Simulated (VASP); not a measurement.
GaSe in VASP: the effect of functional

GaSe:

```xyz
8
Lattice="3.7420 0.0000 0.0000 -1.8710 3.2407 0.0000 0.0000 0.0000 15.9190" Properties=species:S:1:pos:R:3 pbc="T T T"
Se    1.8710    1.0802    6.3676
Se    0.0000    2.1604   14.3271
Se    1.8710    1.0802    1.5919
Se    0.0000    2.1604    9.5514
Ga    1.8710    1.0802   13.1013
Ga    0.0000    2.1604    5.1418
Ga    1.8710    1.0802   10.7772
Ga    0.0000    2.1604    2.8177
```

Alike in all runs:

| Quantity | Value |
| --- | --- |
| Program | VASP 6.6.1 |
| Task | band structure |
| Potentials or basis | VASP PAW PBE potentials, release 64 (Se, Ga_d) |
| Cutoff | 520 eV |
| k mesh | 6 × 6 × 2 |
| Occupations | fermi-dirac, width 0.05 eV |
| Spin | no spin polarisation |

```csv
functional,gap on the mesh (eV),pressure (GPa),largest force (eV/Å)
PBE,1.20,3.2,1.23
PBEsol,?,?,?
RPBE,1.34,5.1,1.25
revPBE,1.31,4.6,1.24
BLYP,1.17,6.6,1.21
```

What does the run with functional PBEsol give?

gap on the mesh 1.10 eV; pressure 0.2 GPa; largest force 1.22 eV/Å.

Caveats: this functional lacks dispersion, which binds the layers, so the pressure and a relaxed spacing across them are unreliable; the PAW data sets were made with another functional, which shifts forces and pressure a little (some runs); forces of over 1 eV/Å show positions far from the minimum, so gaps and moduli don't describe the material at rest (some runs).

Wall times with 8 atoms in the input: RPBE band structure, 11 min; PBE band structure, 12 min; PBEsol band structure, 12 min; BLYP band structure, 13 min; revPBE band structure, 13 min. They ran on one MPI rank of AMD EPYC 9R45 (Zen 5). Launch command: `mpirun -np 1 vasp_std > vasp.out`. Each time covers all that its run computed. The hosts were shared with other jobs, which can slow a run.
